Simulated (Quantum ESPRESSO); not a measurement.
Crystal: SiOs.

```
Os Si
1.0
     2.93779    0.00000    0.00000
     0.00000    2.93779    0.00000
     0.00000    0.00000    2.93779
Os Si
1 1
Direct
  0.00000 0.00000 0.00000
  0.50000 0.50000 0.50000
```

The cell comes from a database or a generator and needn't be the stable form of this composition.

* Program: Quantum ESPRESSO 7.5
* Task: single point
* Functional: PBE
* Potentials or basis: SSSP 1.3 efficiency PBE
* Cutoff: 748 eV
* Density cutoff: 5987 eV
* k mesh: 9 × 9 × 9
* Occupations: fermi-dirac, width 0.05 eV
* Spin: no spin polarisation

On this cell: pressure 6.3 GPa; largest force zero by symmetry; band gap on the k mesh none (metal or under the smearing width).

The same run follows on a disturbed copy (atoms moved at random, drawn with an rms of 0.05 Å):

```xyz
2
Lattice="2.9378 0.0000 0.0000 0.0000 2.9378 0.0000 0.0000 0.0000 2.9378" Properties=species:S:1:pos:R:3 pbc="T T T"
Os    0.0103   -0.0349    0.0707
Si    1.4818    1.4317    1.4647
```

Question: What changes?

Answer: The energy (extrapolated to zero smearing) moves by +8.0 meV/atom; pressure 6.9 GPa; largest force 0.432 eV/Å; band gap on the k mesh none (metal or under the smearing width).

Forces on the atoms (eV/Å):
```
Os   0.015 -0.014 -0.432
Si  -0.015  0.014  0.432
```

Stress tensor (GPa, compression positive):
```
 7.04  0.00 -0.06
 0.00  7.04  0.05
-0.06  0.05  6.69
```

Of two timed runs behind this (PBE single point; inputs of 2 atoms), the shorter took 33 s of wall time and the longer 97 s, on one thread of Intel Xeon Platinum 8375C (Ice Lake). Launch command of the longer: `OMP_NUM_THREADS=1 pw.x -in pw.in > pw.out`. The hosts were shared with other jobs.
